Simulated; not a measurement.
What does this script print? It uses an electronic-structure code, Python API.

`ta2o5.py`
```python
# -*- coding: utf-8 -*-
import warnings

import dft as az
import numpy as np

SETTINGS = {
    "xc": "pbe",
    "mesh": (6, 6, 4),
    "filling": "fixed",
    "extra_bands": 20,
}

warnings.simplefilter("ignore", az.DeckWarning)

crystal = (
    az.Lattice.of([3.677, 0.0, 0.0], [0.0, 3.897, 0.0], [0.0, 0.0, 6.217])
    .atom("Ta", [0.5, 0.0, 0.5])
    .atom("Ta", [0.0, 0.0, 0.0])
    .atom("O", [0.0, 0.0, 0.319])
    .atom("O", [0.0, 0.0, 0.681])
    .atom("O", [0.5, 0.5, 0.5])
    .atom("O", [0.5, 0.0, 0.0])
    .atom("O", [0.0, 0.5, 0.0])
)

model = (
    crystal.calculation()
    .functional(SETTINGS["xc"])
    .basis(21 * az.Ha)
    .kpoints(*SETTINGS["mesh"], center="gamma")
    .occupations(SETTINGS["filling"])
    .scf(extra_bands=SETTINGS["extra_bands"])
    .density_of_states(projected=True, energy_step=0.1)
)
with warnings.catch_warnings(record=True) as caught:
    warnings.simplefilter("always")
    outcome = model.run(threads=1, pin="off")
print("warnings raised:", sorted(w.category.__name__ for w in caught) or "none")
report = outcome.report

dos = outcome.density_of_states()
energy = np.asarray(dos.energies_ev) - dos.fermi_ev
curves = {}
for site in outcome.projected_density_of_states().sites:
    for shell in site.shells:
        weight = sum(np.sum(curve.g_bin_mean_per_ev, axis=0) for curve in shell.curves)
        name = f"{site.species} {shell.label}"
        curves[name] = curves.get(name, 0) + weight

step = energy[1] - energy[0]
windows = [(-6, -3), (-3, 0), (0, 4)]
print("states by shell in windows of E - E_F (eV):", windows)
for name, g in curves.items():
    print(f"{name:8s}", " ".join(f"{step * g[(energy >= a) & (energy < b)].sum():8.3f}" for a, b in windows))
filled = (energy < 0) & (energy > -6)
for name, g in curves.items():
    if g[filled].sum() * step > 0.5:
        print(f"centre of {name}: {np.average(energy[filled], weights=g[filled]):.2f} eV")
```

```console
$ python ta2o5.py
warnings raised: none
states by shell in windows of E - E_F (eV): [(-6, -3), (-3, 0), (0, 4)]
Ta 5S       0.021    0.004    0.002
Ta 6S       0.184    0.029    0.195
Ta 5P       0.134    0.080    0.004
Ta 5D       2.898    0.575    6.442
O 2S        0.165    0.066    0.150
O 2P       11.427    9.822    1.571
centre of Ta 5D: -4.21 eV
centre of O 2P: -3.20 eV
```

Spin is left out of this run. With fixed filling the reported Fermi level is the top filled level among the k-points of the SCF. The crystal has a gap of about 0.21 eV on the mesh; bins of finite width blur the band edges. Spin-orbit coupling, which matters for elements this heavy, is left out. The starting cell is as deposited in a crystallographic database; the results hold for this polymorph, which needn't be the stable one. Curves are summed over the cell's atoms. Only shells that the potentials hold have channels, so projections don't add up to the total, least of all where a shell is missing (p of most metals); heights and places of peaks move with the mesh. The density of states is complete only as far up as bands were computed. A band centre counts only the states inside the window taken. Timing: 14 s on 1 thread of Intel(R) Xeon(R) Processor @ 2.30GHz (shared host), peak memory 0.68 GiB.
